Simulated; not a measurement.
# Ge: how well frozen cores do

Aim: solve Ge at one geometry with all-electron LAPW, frozen-core PAW and datasets made for this crystal, and see where they agree.

Program: an electronic-structure code. Level of theory: DFT r²SCAN, scalar-relativistic. These are calculated values, not measurements.

1 further run of the same task is left out (it didn't finish).

## Step 1: The starting structure

It takes space group I4_1/amd (No. 141, tetragonal). The conventional cell has a = 5.149 Å, b = 5.149 Å, c = 2.795 Å, α = 90.00°, β = 90.00°, γ = 90.00°. Ge (site symmetry -4m2) is surrounded by 6 Ge at 2.67 to 2.79 Å.

Coordinates:

```cif
data_structure
_symmetry_space_group_name_H-M 'P 1'
_symmetry_Int_Tables_number 1
_cell_length_a 3.8998
_cell_length_b 3.8998
_cell_length_c 3.8998
_cell_angle_alpha 97.377
_cell_angle_beta 97.377
_cell_angle_gamma 138.005
_cell_volume 37.05
loop_
_atom_site_label
_atom_site_type_symbol
_atom_site_fract_x
_atom_site_fract_y
_atom_site_fract_z
_atom_site_occupancy
Ge1 Ge 0.25000 0.75000 0.50000 1
Ge2 Ge 0.50000 0.50000 0.00000 1
```

The cell is one relaxed in the Materials Project, used as it stands.

Atoms are numbered in the order of the input: Ge1, Ge2.

## Step 2: All-electron LAPW

The input, input.yaml:

```yaml
crystal:
  lattice:
    - [-2.574489719, 2.574489719, 1.3974126432]
    - [2.574489719, -2.574489719, 1.3974126432]
    - [2.574489719, 2.574489719, -1.3974126432]
  atoms:
    - { symbol: Ge, position: [0.25, 0.75, 0.5] }
    - { symbol: Ge, position: [0.5, 0.5, 0.0] }
kpoints:
  mp_grid: { grid: [16, 16, 16] }
  band_path:
    path:
      - [0.0, 0.0, 0.0]
      - [0.0, 0.0, 0.5]
      - [-0.5, 0.5, 0.5]
      - [0.0, 0.0, 0.0]
      - [0.323655812, 0.323655812, -0.323655812]
      - [-0.323655812, 0.676344188, 0.323655812]
      - [-0.5, 0.5, 0.5]
      - [0.0, 0.0, 0.5]
      - [0.25, 0.25, 0.25]
    npoints: 8
scf:
  occupations: { method: fermi_dirac, width: 0.05 }
hamiltonian:
  xc: r2scan
  pseudopotentials: { kind: all_electron, lapw: { basis_error: 0.0005 } }
output:
  forces: true
  stress: true
  eigenvalues: true
  populations: true
  dos: { projected: true, de: 0.2, e_range: [-14, 8] }
```

The run is started by

```
> dft run input.yaml --threads 1 --pin off --max-ram 2048MiB --backend cpu --events-out ev --progress --plain --runs-dir out
```

The program printed, shortened:

```text
Ge: projections on atomic orbitals take those of the free atom 1s2 2s2 2p6 3s2 3p6 3d10 4s2 4p2, of charge +0.00 (hamiltonian.pseudopotentials.projection_atoms)
LAPW: plane waves up to 8.508 Å⁻¹, error target 5.0e-4 eV per atom; small_component_spin mean_spin; Ge in spheres of 1.334 Å, 22 of its electrons in bands, Dirac shells []
[...]
Pseudopotentials: kind: all_electron
Pseudopotential: Ge, LAPW, valence charge 22, Koelling and Harmon's equation, gaussian nucleus
Functional definition: r2SCAN
[...]
Crystal: 2 atoms, lattice volume = 37.048 Å³
Basis set: ecut = 275.7892103273142 eV, 399 PW (Γ), FFT grids on a1+a2, a2, a3, exchange–correlation at level 3
Bands: 27, of which v1, the nominal top of the filled ones, is band 22 counted from 1 (21 counted from 0)
Symmetry: 16 space group operations
Space group: I41/amd (ITA 141), of the structure as read, at distance tolerance 3.3e-5 Å
k-points: 349 of 4096
[...]
SCF iter   1: F=—  HF=-114251.549470 eV  |F-HF|=—  |Δ(HF+E_count)|=         —  Δρ=1.41e-2  dr2=4.59e-2  dr2_τ=4.70e-3  ethr=1.04e-4  ⟨swp⟩=3.0  Hψ=62631  notcnv=0
[...]
the basis was enlarged: its passes take 425.8 KiB over the memory plan, 1 of 1 planned eigensolver slots
[...]
SCF iter   8: F=-114251.667744 eV  HF=-114251.667744 eV  |F-HF|=1.42e-8  |Δ(HF+E_count)|=   5.11e-8  Δρ=6.29e-6  dr2=7.65e-9  dr2_τ=8.25e-10  ethr=3.69e-10  ⟨swp⟩=3.0  Hψ=28300  notcnv=0
[...]
NSCF: frozen V_eff on 65 k-points
SCF converged after 8 iterations
Free energy (F): -114251.667744 eV
[...]
E sigma→0 (E₀):  -114251.664975 eV
Entropy (-TS):   -0.005538 eV (-2.769 meV/atom)
Fermi energy:    12.800308 eV
[...]
--- Forces (eV/Å), atoms counted from 1 ---
  atom   1  Ge    -0.00000000    -0.00000000     0.00000000
  atom   2  Ge     0.00000000    -0.00000000     0.00000000
[...]
--- Stress (GPa, compression-positive) ---
        0.219834       0.000000      -0.000000
        0.000000       0.219834       0.000000
       -0.000000       0.000000       1.096272
  P = ⅓ Tr σ = 0.5120 GPa (5.120 kbar)
--- Band table (eV; the first three rows and the last of 349) ---
[...]
--- Löwdin populations: 2 sites ---
  site symbol       q [e]
     0     Ge     31.9738
     1     Ge     31.9738
  spilling = 0.000820 (of n_electrons = 64.000000)
```

Run time: 87 s. Hardware: 1 thread, shared host.

Result: pressure 0.51 GPa; no gap.

Levels at the path's labelled points, in eV from the Fermi level:

```
point  band 19  band 20  band 21  band 22  band 23  band 24  band 25
    Γ   -13.95    -4.13    -2.56    -2.56     3.72     7.97     7.97
    X   -11.07   -11.07     0.55     0.55     2.16     2.16     8.01
    M    -9.30    -9.30    -6.18    -6.18     6.52     6.52    11.63
    Γ   -13.95    -4.13    -2.56    -2.56     3.72     7.97     7.97
    Z    -7.75    -6.74    -4.01    -3.78    -3.78     4.07     7.02
   Z0    -7.75    -6.74    -4.01    -3.78    -3.78     4.07     7.02
    M    -9.30    -9.30    -6.18    -6.18     6.52     6.52    11.63
    X   -11.07   -11.07     0.55     0.55     2.16     2.16     8.01
    P    -7.16    -7.16    -4.58    -4.58     4.37     4.37     5.23
```

States per cell in windows of 1 eV (zero at the Fermi level; grid of 0.20 eV, so sharp peaks spill over the borders):

```
from  to  total  Ge 4p  Ge 4s
 -10  -9   0.60   0.21   0.39
  -9  -8   0.74   0.22   0.51
  -8  -7   0.45   0.15   0.30
  -7  -6   0.47   0.20   0.27
  -6  -5   0.39   0.23   0.16
  -5  -4   0.66   0.51   0.14
  -4  -3   0.74   0.59   0.13
  -3  -2   0.86   0.73   0.11
  -2  -1   1.01   0.90   0.10
  -1   0   0.77   0.65   0.10
   0   1   0.72   0.57   0.13
   1   2   0.72   0.54   0.15
   2   3   0.79   0.59   0.16
   3   4   0.90   0.66   0.14
   4   5   1.01   0.70   0.11
```

## Step 3: Frozen-core PAW

input.yaml, as its differences from that of step 2:

```diff
@@ -26,3 +26,3 @@
   xc: r2scan
-  pseudopotentials: { kind: all_electron, lapw: { basis_error: 0.0005 } }
+  pseudopotentials: { kind: paw }
 output:
@@ -31,3 +31,9 @@
   eigenvalues: true
+  efg: { contact_densities: true }
   populations: true
+  bader: true
   dos: { projected: true, de: 0.2, e_range: [-14, 8] }
+  write_density: true
+  write_potential: true
+  elf: true
+  volumetric_format: npy
```

The run is started by

```
> dft run input.yaml --threads 1 --pin off --max-ram 2048MiB --backend cpu --events-out ev --progress --plain --runs-dir out
```

The program printed, shortened:

```text
[...]
Pseudopotentials: kind: paw
Pseudopotential: Ge, paw, valence charge 14, recommended cutoff 500 eV (meta_gga)
[... 1 set-up line as earlier in the session ...]
[...]
Crystal: 2 atoms, lattice volume = 37.048 Å³
Basis set: ecut = 500 eV, 909 PW (Γ), exchange–correlation on 120×120×120 points (64 copies of the dense FFT grid, shifted against one another)
Bands: 18, of which v1, the nominal top of the filled ones, is band 14 counted from 1 (13 counted from 0)
[... 2 set-up lines as earlier in the session ...]
k-points: 349 of 4096
[...]
SCF iter   1: F=—  HF=-8605.061840 eV  |F-HF|=—  |Δ(HF+E_count)|=         —  Δρ=7.05e-3  dr2=5.79e-3  dr2_τ=1.81e-3  ethr=1.77e-3  ⟨swp⟩=5.8  Hψ=26603  notcnv=0
[...]
--- PAW observables at the nuclei: V_zz in 10²¹ V/m², potentials from the cell's mean, atoms counted from 1 ---
  atom   1  Ge V_zz =    +2.824545   η = 0.0000   by run symmetry: allowed
            electrostatic potential = -4325.037516 V   contact ρ = 210086.195367 e/Å³
  atom   2  Ge V_zz =    +2.824545   η = 0.0000   by run symmetry: allowed
            electrostatic potential = -4325.037516 V   contact ρ = 210086.195367 e/Å³
--- Band table (eV; the first three rows and the last of 349) ---
  k-point 0: bands = ["-14.3566", "-14.3098", "-14.2771", "-14.2737", "-14.1609", "-14.1609", "-14.1549", "-14.1549", "-14.0864", "-14.0192", "-2.8608", "6.9566", "8.5370", "8.5370", "14.8222", "19.0623", "19.0623", "19.6545"]
[...]
--- Löwdin populations: 2 sites ---
  site symbol       q [e]
     0     Ge     13.9739
     1     Ge     13.9739
  spilling = 0.001866 (of n_electrons = 28.000000)
--- Bader charges: 2 sites ---
  site symbol  charge [e]  shift [e]
     0     Ge      0.0000     0.0000
     1     Ge      0.0000     0.0000
  estimated error of the sums over rays = 9.2e-5 e
```

It took 45 s on 1 thread, shared host.

Read from it: pressure 0.57 GPa; no gap; Vzz Ge1 2.82 (η = 0.00) (10²¹ V/m²).

```
atom  Bader charge (e)  basin volume (Å³)
 Ge1             +0.00              18.52
```

The fields are shown in the conventional cell of this run's space group, carried over from its grid by interpolation.

Density in a lattice plane of the grid's cell (edges 5.15 and 2.79 Å, at 0.000 of the third edge), which holds Ge.

Ten even steps from '0' (0.13 e/Å³) to '9' (56.62 e/Å³):
```
000000000000000000000000
000000000000000000000000
000000000000000000000000
420000000000000000000002
951000000000000000000015
420000000001110000000002
000000000014741000000000
000000000014741000000000
000000000001110000000000
000000000000000000000000
```
Columns run along the first of these edges and rows up along the second, over one cell in 24 and 10 even steps from the bottom left corner. Atoms in the plane (fractional): Ge at (0.50, 0.25), Ge at (0.00, 0.50).

ELF in the same plane.

Ten even steps from '0' (0.02) to '9' (0.64):
```
776542234666666643224567
566554324567776542345566
234555545677777654555543
002467777766666777776420
400368998655455689986300
002478997531013579987420
234679986410001468997643
566788876410001467888766
777766666531013566666777
876543355555455555334567
```
Columns run along the first of these edges and rows up along the second, over one cell in 24 and 10 even steps from the bottom left corner. Atoms in the plane (fractional): Ge at (0.50, 0.25), Ge at (0.00, 0.50).

Both are smooth fields of the valence electrons: close to the nuclei they are not physical.

Outside the cores ELF peaks at 0.65 on the Ge–Ge line, 1.3 Å from Ge.

## Step 4: Datasets made for this crystal

input.yaml, as its differences from that of step 3:

```diff
@@ -26,3 +26,3 @@
   xc: r2scan
-  pseudopotentials: { kind: paw }
+  pseudopotentials: { kind: all_electron, datasets: crystal }
 output:
@@ -32,8 +32 @@
   efg: { contact_densities: true }
-  populations: true
-  bader: true
-  dos: { projected: true, de: 0.2, e_range: [-14, 8] }
-  write_density: true
-  write_potential: true
-  elf: true
-  volumetric_format: npy
```

The run is started by

```
> dft run input.yaml --threads 1 --pin off --max-ram 2048MiB --backend cpu --events-out ev --progress --plain --runs-dir out
```

The program printed, shortened:

```text
[...]
band count auto-derived: 20 (N_el = 28.0; filled up to band 14; 18 by the electrons, moments and atoms)
[...]
[... 1 set-up line as earlier in the session ...]
Pseudopotential: Ge, paw, valence charge 14, recommended cutoff 260 eV (normal), Koelling and Harmon's equation, gaussian nucleus
[... 1 set-up line as earlier in the session ...]
[...]
Crystal: 2 atoms, lattice volume = 37.048 Å³
Basis set: ecut = 260 eV, 351 PW (Γ), exchange–correlation on 90×90×90 points (27 copies of the dense FFT grid, shifted against one another)
Bands: 20, of which v1, the nominal top of the filled ones, is band 14 counted from 1 (13 counted from 0)
[... 2 set-up lines as earlier in the session ...]
k-points: 349 of 4096
[...]
  atom   1  Ge    -0.00000000    -0.00000000     0.00000000
  atom   2  Ge     0.00000000    -0.00000000     0.00000000
[...]
--- Stress (GPa, compression-positive) ---
        0.217423      -0.000000      -0.000000
       -0.000000       0.217423      -0.000000
       -0.000000      -0.000000       1.089829
  P = ⅓ Tr σ = 0.5082 GPa (5.082 kbar)
--- PAW observables at the nuclei: V_zz in 10²¹ V/m², potentials from the cell's mean, atoms counted from 1 ---
  atom   1  Ge V_zz =    +2.890783   η = 0.0000   by run symmetry: allowed
            electrostatic potential = -4324.924916 V   contact ρ = 210020.188272 e/Å³
  atom   2  Ge V_zz =    +2.890783   η = 0.0000   by run symmetry: allowed
            electrostatic potential = -4324.924916 V   contact ρ = 210020.188272 e/Å³
--- Band table (eV; the first three rows and the last of 349) ---
  k-point 0: bands = ["-12.6851", "-12.6370", "-12.6044", "-12.6040", "-12.4900", "-12.4900", "-12.4840", "-12.4840", "-12.4175", "-12.3490", "-1.1514", "8.6711", "10.2429", "10.2429", "16.5237", "20.7710", "20.7710", "21.3612"]
[...]
```

It took 65 s on 1 thread, shared host.

Result: pressure 0.51 GPa; no gap; Vzz Ge1 2.89 (η = 0.00) (10²¹ V/m²).

```
atom  contact density (e/Å³)
 Ge1                210020.2
```

## Step 5: The methods compared

| method | pressure (GPa) | Vzz Ge1 (10²¹ V/m²) | SCF cycles, all passes |
| --- | --- | --- | --- |
| LAPW | 0.51 | – | 8 |
| PAW | 0.57 | 2.82 | 6 |
| crystal datasets | 0.51 | 2.89 | 9 |

## Step 6: Results

| quantity | value |
| --- | --- |
| pressure | LAPW 0.51, PAW 0.57, crystal datasets 0.51 GPa |
| gap (LAPW) | none |
| Bader charges (PAW) | Ge1 +0.00 e |
| highest ELF (PAW) | 0.65, 1.29 Å from Ge |

The pressure of 0.5 GPa pushes the cell to expand, with the atoms held in place. Bands cross the Fermi level: the crystal is a metal at this level. Within 0.3 eV of the Fermi level the largest projected share is Ge 4p (83 %). The projection holds only the free atom's occupied shells (Ge 4s, Ge 4p in this range). The field gradient at Ge1, the largest by crystal datasets, is 2.82 by PAW and 2.89 by crystal datasets (10²¹ V/m²), within 5 %. In pressure, PAW differs from LAPW by +0.06 GPa. The price, with the outputs that each input asks for: 87 s for LAPW against 45 s for PAW, about 1.9 to one.
